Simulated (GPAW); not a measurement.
The system is AlRu.

```xyz
2
Lattice="2.9916 0.0000 0.0000 0.0000 2.9916 0.0000 0.0000 0.0000 2.9916" Properties=species:S:1:pos:R:3 pbc="T T T"
Ru    1.4958    1.4958    1.4958
Al    0.0000    0.0000    0.0000
```

* Program: GPAW 26.7.0
* Task: relaxation of cell and atoms
* Functional: PBEsol
* Dispersion: D3
* Potentials or basis: PAW data sets generated in the run's folder for this functional
* Cutoff: 600 eV
* Basis: pw
* k mesh: 9 × 9 × 9
* Occupations: fermi-dirac, width 0.05 eV
* Spin: no spin polarisation

At the start: pressure -7.4 GPa; volume 13.39 Å³/atom.

Task: How do energy, volume and symmetry change on relaxing?

Result: Over 3 steps the energy falls by 10.7 meV/atom and the volume is 12.91 Å³/atom (-3.5 %); space group Pm-3m (No. 221, to 0.05 Å).

Step by step:
```
step  energy change (eV)  largest force (eV/Å)  pressure (GPa)  volume (Å³)
   1              0.0000                0.0000           -7.41        26.77
   2             -0.0132                0.0000           -4.75        26.42
   3             -0.0215                0.0000            0.22        25.82
```

Final structure:
```cif
data_structure
_symmetry_space_group_name_H-M 'P 1'
_symmetry_Int_Tables_number 1
_cell_length_a 2.9558
_cell_length_b 2.9558
_cell_length_c 2.9558
_cell_angle_alpha 90.000
_cell_angle_beta 90.000
_cell_angle_gamma 90.000
_cell_volume 25.82
loop_
_atom_site_label
_atom_site_type_symbol
_atom_site_fract_x
_atom_site_fract_y
_atom_site_fract_z
_atom_site_occupancy
Ru1 Ru 0.50000 0.50000 0.50000 1
Al1 Al 0.00000 0.00000 0.00000 1
```

Caveat: the real-space grid changes only in steps as the cell moves; pairwise dispersion overbinds metals, which lowers pressure and volume.

Timing: the PBEsol+D3 cell relaxation behind this (2 atoms in its input) took 30 s on one thread of Intel Xeon Platinum 8488C (Sapphire Rapids). The host was shared, so the time is rough.
